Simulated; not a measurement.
**What moves the field gradients of LiBeH3?**

Cell of run 1: a COD entry (perhaps calculated rather than measured).

Space group Pnma (No. 62); a = 4.5361, b = 6.2993, c = 4.4104 Å.

```csv
site,Wyckoff,site symmetry,x,y,z
Li,4c,.m.,0.4500,0.7500,0.4897
Be,4b,-1,0.0000,0.0000,0.5000
H9,8d,1,0.7083,0.9644,0.2895
H17,4c,.m.,0.9835,0.2500,0.4305
```

One atom of each set is listed.

Relaxed positions (PBE, cell held):

Li (0.4485, 0.7500, 0.4897)
Be (0.0000, 0.0000, 0.5000)
H9 (0.7068, 0.9632, 0.2914)
H17 (0.9838, 0.2500, 0.4279)

All runs are DFT with the program (plane waves and PAW, scalar-relativistic unless spin–orbit coupling is named, Γ-centred meshes, Fermi–Dirac smearing where given) in this cell.

Run 1: PBE, atoms as given; 420 eV, 6×5×6 k-points, smearing 0.02 eV.
Run 2: PBE, atoms relaxed; 420 eV, 6×5×6 k-points, smearing 0.02 eV.
Run 3: r2SCAN, at the relaxed atoms; 500 eV, 6×5×6 k-points, smearing 0.02 eV.

| run | H9 V_zz (η) | H17 V_zz (η) |
| --- | --- | --- |
| 1 | 0.73 (0.08) | 0.76 (0.16) |
| 2 | ? | ? |
| 3 | 0.72 (0.09) | 0.76 (0.18) |

V_zz in 10²¹ V/m²; 2 of the 4 sets of like atoms are followed.

Task: Estimate the row of run 2.

Result: H9: 0.71 (0.10); H17: 0.75 (0.18). It lies nearest to run 3, from whose tensors on these sites it differs by 0.01 at most (largest principal value of the difference). Taken one at a time, the positions of the atoms (as given or relaxed) move the tensors on these sites by up to 0.02 (largest principal value of the change, on H9), the functional (r2SCAN with its higher cutoff) by 0.01.

Time and hardware: 3 timed runs behind this (inputs of 20 atoms) took 16 to 44 s of wall time each, on one thread of Arm Neoverse V1. Launch command: `dft run input.yaml --threads 1 --pin off --max-ram 2560MiB --backend cpu --events-out ev --progress --plain --runs-dir out`. The hosts were shared with other jobs. The program was a development build.
